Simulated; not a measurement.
## GeS: what symmetry allows forces and stress to be

```xyz
4
Lattice="1.9918 -5.3906 0.0000 1.9918 5.3906 0.0000 0.0000 0.0000 3.5235" Properties=species:S:1:pos:R:3 pbc="T T T"
Ge    1.9918   -4.0101    0.8809
Ge    1.9918    4.0101    2.6426
S     1.9918   -1.6898    0.8809
S     1.9918    1.6898    2.6426
```

Computed with an electronic-structure code, DFT PBE, scalar-relativistic, plane waves, PAW.

Plane waves to 420 eV, a k mesh through Γ of 10×10×10 on the computed 4-atom cell and Gaussian smearing (0.02 eV); no spin polarisation.

This distorted cell has space group Cmcm, with 8 operations.

Q: Without a calculation: in which directions can each atom feel a force?

A: A force must be left unchanged by every operation that keeps its atom in place, so it lies in the space that those operations leave fixed. Atoms that the group maps onto each other feel forces of one size.
```
atom site symmetry operations at the site equivalent to atom allowed force (Cartesian)
 Ge1            m2m                       4                   1   along (0.00, 1.00, 0.00)
 Ge2            m2m                       4                   1   along (0.00, 1.00, 0.00)
  S3            m2m                       4                   3   along (0.00, 1.00, 0.00)
  S4            m2m                       4                   3   along (0.00, 1.00, 0.00)
```

That leaves 2 independent force components of 12. A relaxation in this cell that keeps the symmetry moves the atoms in these directions alone.

Q: And the stress tensor?

A: It must be invariant under the point group, which leaves 3 independent components: yz, xz, xy vanish.

Q: Do the computed values obey this?

A: Yes. Forces (eV/Å):
```
Ge1  0.000 -0.432  0.000
Ge2  0.000  0.432  0.000
S3   0.000  0.757  0.000
S4   0.000 -0.757  0.000
```

Stress (GPa, compression positive, xx yy zz yz xz xy): 2.17 7.19 10.21 0.00 0.00 0.00. The program imposes the same operations on density, forces and stress, so this confirms the analysis and is no independent test of the calculation.

The smearing is narrow for a metal on this mesh.

This form isn't the usual stable structure of the compound.

The PBE single point behind this (4 atoms in its input) took 18 s (wall time) on one thread (processor not recorded). The program was a development build.
